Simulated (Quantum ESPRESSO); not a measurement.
NbIn2Se2: work function with AM05

Slab: NbIn2Se2, a slab with vacuum.

```
In Se Nb
1.0
     3.45982    0.00000    0.00000
    -1.72991    2.99629    0.00000
     0.00000    0.00000   24.30757
In Se Nb
2 2 1
Cartesian
  1.7299 0.9988 7.5000
  1.7299 0.9988 16.8076
  1.7299 0.9988 10.4875
  1.7299 0.9988 13.8201
  0.0000 0.0000 12.1538
```

- Program: Quantum ESPRESSO 7.5
- Task: work function
- Functional: AM05
- Potentials or basis: SG15 PBE 1.2
- Cutoff: 952 eV
- Density cutoff: 3810 eV
- k mesh: 9 × 9 × 1
- Occupations: fermi-dirac, width 0.05 eV
- Spin: no spin polarisation
- Boundary across the vacuum: none
- Mixing mode: local-TF
- Mixing beta: 0.3
- Most SCF iterations: 150
- SCF threshold: 5e-09 Ry

The largest force is 0.310 eV/Å and the band gap on the k mesh is none (metal or under the smearing width). The work function of the upper face is 3.48 eV. The work function of the lower face is 3.48 eV.

Forces on the atoms (eV/Å):
```
In   0.000  0.000  0.310
Se   0.000  0.000 -0.059
Nb   0.000  0.000  0.000
Se   0.000  0.000  0.059
In   0.000  0.000 -0.310
```

Levels at points of the mesh, in eV from the Fermi level:
```
           k point  band 22  band 23  band 24  band 25  band 26  band 27  band 28  band 29
(0.00, 0.00, 0.00)    -2.23    -1.29    -1.29    -0.78     1.16     1.35     2.54     2.54
```

It took 2 min on 2 MPI ranks on Arm Neoverse V2, with other jobs on the host, peak memory 0.58 GiB a rank.

Caveat: the potentials were made for another functional, which shifts forces and pressure.
